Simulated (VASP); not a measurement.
Runs of VASP 6.6.1 on TiB. All rows change the cell; the cell of one of them follows. The structure is tetragonal, space group I-4m2 (No. 119). Conventional cell: a = 2.971 Å, b = 2.971 Å, c = 4.076 Å, α = 90.00°, β = 90.00°, γ = 90.00°. Ti (site symmetry -4m2) is surrounded by 4 B at 1.80 Å. B (site symmetry -4m2) has 4 Ti at 1.80 Å as nearest neighbours. 

```tsv
cell	gap on the mesh (eV)	pressure (GPa)
strain +0.000 along x and y, -0.030 along z, atoms carried along	none	133.2
strain -0.030 along x and y, -0.015 along z, atoms carried along	none	155.8
strain -0.015 along x and y, -0.030 along z, atoms carried along	none	148.0
strain -0.030 along x and y, -0.030 along z, atoms carried along	none	(a)
```

Alike in all rows: task single point; level PBE; potentials or basis VASP PAW PBE potentials, release 64 (Ti_sv, B); no spin polarisation; k mesh 20 × 20 × 20; cutoff (eV) 520; smearing gaussian 0.15 eV.

**Question.** Estimate the missing entries.

**Answer.** (a) 164.1.

Caveats: the cell as given lies far from equilibrium; so large a pressure means that the cell lies far from this level's equilibrium, or that cutoff or potentials fall short.

A gap of «none» marks a metal or a gap under the smearing width.

Cost: 4 timed runs behind this (PBE single point; inputs of 2 atoms) took 43 s to 3.3 min of wall time each, on one MPI rank of AMD EPYC 9R45 (Zen 5). Launch command: `mpirun -np 1 vasp_std > vasp.out`. The hosts were shared with other jobs, which can slow a run.
